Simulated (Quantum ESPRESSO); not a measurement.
SiTe2:

```
Te Si
1.0
     3.80047    0.00000    0.00000
    -1.90024    3.29130    0.00000
     0.00000    0.00000    7.07909
Te Si
2 1
Direct
  0.66667 0.33333 0.22659
  0.33333 0.66667 0.77341
  0.00000 0.00000 0.00000
```

The cell comes from a database or a generator and needn't be the stable form of this composition.

```yaml
Program: Quantum ESPRESSO 7.5
Task: relaxation of cell and atoms
Functional: PBEsol
Potentials_or_basis: GBRV 1.5 PBEsol
Cutoff: 612 eV
Density_cutoff: 4898 eV
k_mesh: 8 × 8 × 4
Occupations: fermi-dirac, width 0.05 eV
Spin: no spin polarisation
```

At the start: pressure -1.4 GPa; volume 29.52 Å³/atom.

Q: Where does the relaxation end?

A: Over 13 steps the energy falls by 10.6 meV/atom and the volume is 27.13 Å³/atom (-8.1 %); space group P-3m1 (No. 164, to 0.05 Å).

Step by step:
```
step  energy change (eV)  largest force (eV/Å)  pressure (GPa)  volume (Å³)
   1              0.0000                0.1094           -1.42        88.55
   2             -0.0045                0.1100           -1.27        88.22
   3             -0.0229                0.0955            0.19        85.33
   4             -0.0232                0.0802            0.07        85.45
   5             -0.0238                0.0294           -0.16        85.57
   6             -0.0240                0.0019           -0.23        85.50
   7             -0.0244                0.0252           -0.26        85.31
   8             -0.0250                0.0567           -0.27        84.89
   9             -0.0266                0.0938           -0.25        83.94
  10             -0.0290                0.1007           -0.15        82.39
  11             -0.0309                0.0576           -0.01        80.99
  12             -0.0314                0.0398           -0.02        80.88
  13             -0.0319                0.0179           -0.06        81.39
```

Final structure:
```yaml
crystal:
  lattice:
    - [3.74169, 0.00000, 0.00000]
    - [-1.87085, 3.24040, 0.00000]
    - [0.00000, 0.00000, 6.71287]
  atoms:
    - { symbol: Te, position: [0.66667, 0.33333, 0.24273] }
    - { symbol: Te, position: [0.33333, 0.66667, 0.75727] }
    - { symbol: Si, position: [0.00000, 0.00000, 0.00000] }
```

Caveat: this functional lacks dispersion, which binds the layers, so the pressure and a relaxed spacing across them are unreliable.

Run time: the PBEsol cell relaxation behind this (3 atoms in its input) took 4 min (wall time) on 2 MPI ranks of Arm Neoverse V1. The host was shared with other jobs.
